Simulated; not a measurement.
The system is Se.

```
CELL_PARAMETERS angstrom
4.36620 0.00000 0.00000
-2.18310 3.78124 0.00000
0.00000 0.00000 4.95360
ATOMIC_POSITIONS crystal
Se 0.77460 0.77460 0.00000
Se 0.00000 0.22540 0.66667
Se 0.22540 0.00000 0.33333
```

Base run:

| Property | Result |
| --- | --- |
| Program | unnamed code |
| Functional | PBEsol |
| Potentials or basis | all-electron LAPW, scalar-relativistic |
| Cutoff | 299 eV (chosen from the basis error) |
| Basis error allowed | 0.002 eV/atom |
| k mesh | 7 × 7 × 6 |
| Occupations | fermi-dirac, width 0.05 eV |
| Spin | no spin polarisation |

Its results: band gap on the k mesh 1.14 eV, indirect (least direct gap 1.45 eV); pressure 0.2 GPa; largest force 0.283 eV/Å.

**Question.** The run is repeated on the same cell with these changes: functional from PBEsol to r2SCAN. What comes out?

**Answer.** Band gap on the k mesh 1.47 eV, indirect (least direct gap 1.72 eV); pressure 1.4 GPa; largest force 0.057 eV/Å.

r2SCAN gives the wider gap, since meta-GGAs in the generalised Kohn-Sham scheme recover part of the derivative discontinuity.

Caveats: the mesh misses the band edges, which the band path finds closer together.

Wall times with 3 atoms in the input: PBEsol band structure, 39 s; r2SCAN band structure, 43 s. They ran on 2 threads of Arm Neoverse V1. The times give a sense of scale, and aren't a controlled comparison. The hosts were shared with other jobs. The program was a development build.
